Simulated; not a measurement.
Write the native input for the program that does the following.

* Task: single point
* Functional: PBEsol
* Potentials or basis: built-in PAW
* Cutoff: 420 eV (not typed: the program's choice for these potentials)
* k mesh: 10 × 9 × 5
* Occupations: fermi-dirac, width 0.05 eV
* Spin: collinear spin, ferromagnetic start
* Starting moments: [3.75, 3.75] μB
* Fixed moment: 7.5 μB

The system is Fe.

```xyz
2
Lattice="2.4154 0.0000 0.0000 1.2013 2.3587 0.0000 0.0073 -0.0002 4.2731" Properties=species:S:1:pos:R:3 pbc="T T T"
Fe    0.6084    0.5412    1.0683
Fe    3.0155    1.8173    3.2048
```

This isn't the form of Fe at room conditions, which is bcc.

The input as run:

input.yaml

```yaml
crystal:
  lattice:
    - [2.4153734936, 0.0, 0.0]
    - [1.2012560615, 2.3586740141, 0.0]
    - [0.0072576999, -0.0001609533, 4.2730867543]
  atoms:
    - { symbol: Fe, position: [0.13699537, 0.22948466, 0.2499991], spin: 3.75 }
    - { symbol: Fe, position: [0.86300463, 0.77051534, 0.7500009], spin: 3.75 }
hamiltonian:
  xc: pbesol
  pseudopotentials: { kind: paw }
magnetization:
  spin_polarized: true
  initial_magnetization: 7.5
  spin_locking: { lock_magnetization: hard }
kpoints:
  mp_grid: { grid: [10, 9, 5] }
scf:
  occupations: { method: fermi_dirac, width: 0.05 }
  lower_state_search: "off"
output:
  forces: true
  stress: true
  eigenvalues: true
  write_density: true
  write_potential: true
  elf: true
  volumetric_format: npy
```

Potentials or basis: built-in PAW.

The run is started by

```console
$ dft run input.yaml --threads 2 --pin off --max-ram 5632MiB --backend cpu --events-out ev --progress --plain --runs-dir out
```

Results of the run:

```json
{
 "Pressure": "27.3 GPa",
 "Largest force": "0.411 eV/Å",
 "Net moment": "7.50 μB per cell",
 "Absolute moment": "7.50 μB per cell",
 "Site moments": "Fe +3.45 μB"
}
```

Caveat: the total moment is fixed, so each spin has its own Fermi level; the PAW data sets come from PBE, with cores solved anew for the run's functional, which leaves a small shift of forces and pressure; the thresholds are loose for stress.

Wall time 10 s on 2 threads of Arm Neoverse V2, on a shared host, peak memory 0.45 GiB.
